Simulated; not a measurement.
Crystal: CsAu.

```
Au Cs
1.0
     4.25800    0.00000    0.00000
     0.00000    4.25800    0.00000
     0.00000    0.00000    4.25800
Au Cs
1 1
Direct
  0.00000 0.00000 0.00000
  0.50000 0.50000 0.50000
```

Base run:

```yaml
Program: an electronic-structure code
Functional: LDA
Potentials_or_basis: built-in PAW
Cutoff: "420 eV (not typed: the program's choice for these potentials)"
k_mesh: 6 × 6 × 6
Occupations: fermi-dirac, width 0.05 eV
Spin: no spin polarisation
```

Its results: band gap on the k mesh 0.89 eV, indirect (least direct gap 1.56 eV); pressure -2.2 GPa.

Problem. The run is repeated on the same cell with these changes: functional from LDA to r2SCAN; cutoff from 420 eV (not typed: the program's choice for these potentials) to 500 eV (not typed: the program's choice for these potentials). What comes out?

Solution. Band gap on the k mesh 1.30 eV, indirect (least direct gap 1.85 eV); pressure 0.2 GPa.

r2SCAN gives the wider gap, since meta-GGAs in the generalised Kohn-Sham scheme recover part of the derivative discontinuity.

Caveats: spin-orbit coupling is left out, which moves the levels of the heavy elements; the PAW data sets come from PBE, with cores solved anew for the run's functional, which leaves a small shift of forces and pressure.

Wall time of the runs with 2 atoms in the input: LDA band structure, 3.2 s; r2SCAN band structure, 5.3 s. They ran on 2 threads of Arm Neoverse V1. Launch command: `dft run input.yaml --threads 2 --pin off --max-ram 5632MiB --backend cpu --events-out ev --progress --plain --runs-dir out`. This isn't a like-for-like benchmark. The hosts were shared, and the program was a development build.
